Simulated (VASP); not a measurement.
**ZrGeTe under changes of volume**

One of the cells (21.848 Å³/atom); the others are scaled copies at fixed shape and fractional positions:

```
CELL_PARAMETERS angstrom
3.89160 0.00000 0.00000
0.00000 3.89160 0.00000
0.00000 0.00000 8.65595
ATOMIC_POSITIONS crystal
Te 0.50000 0.00000 0.37200
Te 0.00000 0.50000 0.62800
Zr 0.50000 0.00000 0.75100
Zr 0.00000 0.50000 0.24900
Ge 0.50000 0.50000 0.00000
Ge 0.00000 0.00000 0.00000
```

- Program: VASP 6.6.1
- Functional: PBE
- Potentials or basis: VASP PAW PBE potentials, release 64 (Te, Zr_sv, Ge_d)
- Cutoff: 520 eV
- k mesh: 7 × 7 × 3
- Occupations: fermi-dirac, width 0.05 eV
- Spin: no spin polarisation

```tsv
volume (Å³/atom)	energy over the lowest point (meV/atom)	pressure (GPa)	largest force (eV/Å)
20.135	?	?	?
20.563	32.89	7.5	0.626
20.992	16.03	5.1	0.556
21.848	0.15	0.9	0.425
22.277	0.00	-0.9	0.365
22.705	4.38	-2.5	0.336
```

Question: What does the run at 20.135 Å³/atom give?

Answer: Energy over the lowest point 56.54 meV/atom; pressure 10.2 GPa; largest force 0.706 eV/Å.

Worked out: A Birch-Murnaghan fit of order 3 (a polynomial in V^(-2/3)) to the other rows has its minimum at 22.07 Å³/atom with B0 = V·E''(V) = 92 GPa and B' = 4.1 at fixed shape and positions, which overstates the stiffness. It gives 56.48 meV/atom at 20.135 Å³/atom, against the run's 56.54, and -dE/dV = 10.2 GPa, against 10.2.

Energies are extrapolated to zero smearing.

Cost: 6 timed runs behind this (PBE equation of state; inputs of 6 atoms) took 2.6 to 3.7 min of wall time each (median 3.4 min), on one MPI rank of Intel Xeon Platinum 8375C (Ice Lake). Launch command: `mpirun -np 1 vasp_std > vasp.out`. The hosts were shared, so the times are rough.
